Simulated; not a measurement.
The system is TaRu.

```
Ta Ru
1.0
     3.18700    0.00000    0.00000
     0.00000    3.18700    0.00000
     0.00000    0.00000    3.18700
Ta Ru
1 1
Cartesian
  1.5935 1.5935 1.5935
  0.0000 0.0000 0.0000
```

| Property | Result |
| --- | --- |
| Program | unnamed code |
| Task | relaxation of cell and atoms |
| Functional | PBE |
| Dispersion | D3(BJ) |
| Potentials or basis | built-in PAW |
| Cutoff | 420 eV (not typed: the program's choice for these potentials) |
| k mesh | 8 × 8 × 8 |
| Occupations | fermi-dirac, width 0.05 eV |
| Spin | no spin polarisation |

At the start: volume 16.19 Å³/atom.

Q: Where does the relaxation end?

A: It ends after 4 steps and the volume is 15.59 Å³/atom (-3.7 %); space group Pm-3m (No. 221, to 0.05 Å).

The path:
| step | energy change (eV) | largest force (eV/Å) | volume (Å³) |
| --- | --- | --- | --- |
| 1 | 0.0000 | 0.0000 | 32.37 |
| 2 | -0.0350 | 0.0000 | 31.35 |
| 3 | -0.0357 | 0.0000 | 31.18 |
| 4 | -0.0352 | 0.0000 | 31.18 |

Final structure:
```
Ta Ru
1.0
     3.14761    0.00000    0.00000
     0.00000    3.14761    0.00000
     0.00000    0.00000    3.14761
Ta Ru
1 1
Direct
  0.50000 0.50000 0.50000
  0.00000 0.00000 0.00000
```

Caveat: the plane-wave basis is chosen anew once the cell has moved, so the energies of steps on either side of that aren't comparable; pairwise dispersion overbinds metals, which lowers pressure and volume.

Run time: the PBE+D3(BJ) cell relaxation behind this (2 atoms in its input) needed 3.9 s on 2 threads of AMD EPYC 7R13 (Zen 3), with a peak memory of 0.37 GiB. Command: `dft run input.yaml --threads 2 --pin off --max-ram 5632MiB --backend cpu --events-out ev --progress --plain --runs-dir out`. The host was shared with other jobs. The program was a development build.
